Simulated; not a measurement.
A vibration from a frozen displacement in GaSb

These are results of an electronic-structure code, DFT PBE, scalar-relativistic, plane waves, PAW, not measurements. Settings: plane waves to 420 eV, k-mesh 14×14×14 (Γ-centred), Gaussian smearing 0.15 eV. Spin–orbit coupling is left out, which matters for the heavy elements here. No spin polarisation. Energies are free energies at this smearing, counted from the undisturbed cell; pressure is positive in compression.

The starting cell (as given, not relaxed at this level; it stands at 2.3 GPa):

```
Ga Sb
1.0
     0.00000    3.05900    3.05900
     3.05900    0.00000    3.05900
     3.05900    3.05900    0.00000
Ga Sb
1 1
Direct
  0.00000 0.00000 0.00000
  0.75000 0.75000 0.75000
```

Every Ga atom is moved by x along the Cartesian unit vector (0.000, 0.000, 1.000); the cell and all other atoms stay fixed. The cell's volume is 57.25 Å³; the moved atoms weigh 69.723 u together and the others 121.760 u. Some rows repeat others by symmetry and weren't run.

| x (Å) | ΔE (meV/cell) | total force on the moved atoms along the move (eV/Å) | pressure (GPa) |
| --- | --- | --- | --- |
| -0.1000 | 40.25 | 0.8011 | 2.5421 |
| -0.0875 | 30.86 | 0.7027 | 2.4925 |
| -0.0750 | 22.69 | 0.6036 | 2.4494 |
| -0.0625 | 15.77 | 0.5039 | 2.4131 |
| -0.0500 | 10.10 | 0.4036 | 2.3830 |
| -0.0375 | 5.68 | 0.3029 | 2.3599 |
| -0.0250 | 2.52 | 0.2020 | 2.3434 |
| -0.0125 | 0.63 | 0.1009 | 2.3333 |
| 0.0000 | 0.00 | 0.0000 | 2.3300 |
| 0.0125 | 0.63 | -0.1009 | 2.3333 |
| 0.0250 | 2.52 | -0.2020 | 2.3434 |
| 0.0375 | 5.68 | -0.3029 | 2.3599 |
| 0.0500 | 10.10 | -0.4036 | 2.3830 |
| 0.0625 | 15.77 | -0.5039 | 2.4131 |
| 0.0750 | 22.69 | -0.6036 | 2.4494 |
| 0.0875 | 30.86 | -0.7027 | 2.4925 |
| 0.1000 | 40.25 | -0.8011 | 2.5421 |

**Question.** What frequency belongs to this motion?

**Answer.** The force constant is k = −dF/dx = 8.072 eV/Å², from the parabola through x = -0.0125, 0 and 0.0125. In every cell the moved atoms swing against the rest, so the mass is μ = m₁m₂/(m₁ + m₂) = 44.335 u, and ν̃ = 521.5 cm⁻¹ × √(|k|/μ) = 223 cm⁻¹, at this cell's pressure of 2.3 GPa. To first order in x, and within 1 %, the force on every atom lies along the move and, within each of the two groups, in proportion to the atom's mass, so this is itself a mode at the zone centre of this cell, taken without macroscopic field (the transverse frequency in a polar insulator).

**Question.** How far does the harmonic law reach?

**Answer.** At x = -0.100 Å, kx²/2 = 40.36 meV against the computed 40.25 meV (-0.3 %): the well is still close to harmonic there.

**Question.** The pressure changes with x². What does that say about the frequency under compression?

**Answer.** With E = k(V)x²/2, k ∝ V^(−2γ) and x scaling with the cell as V^(1/3), P − P0 = −∂E/∂V = (2γ − 2/3) ΔE/V. At x = 0.0250 Å, V(P − P0) = 57.25 × 0.01338 / 160.2 eV = 4.78 meV and ΔE = 2.52 meV, so γ = 1/3 + V(P − P0)/(2ΔE) = 1.28. This is the Grüneisen parameter of the motion under uniform scaling of the cell: shrinking the cell evenly by 1 % in volume raises the frequency by about 1.28 %.

The gap closes along the scan, which can put kinks into the curve.

Timing: 9 of the runs behind this (PBE single point; inputs of 2 atoms) took 10 to 14 s of wall time each (median 11 s), on one thread of AMD EPYC 9R45 (Zen 5) or Arm Neoverse V1. Launch command: `dft run input.yaml --threads 1 --pin off --max-ram 2560MiB --backend cpu --events-out ev --progress --plain --runs-dir out`. The hosts were shared, and the program was a development build.
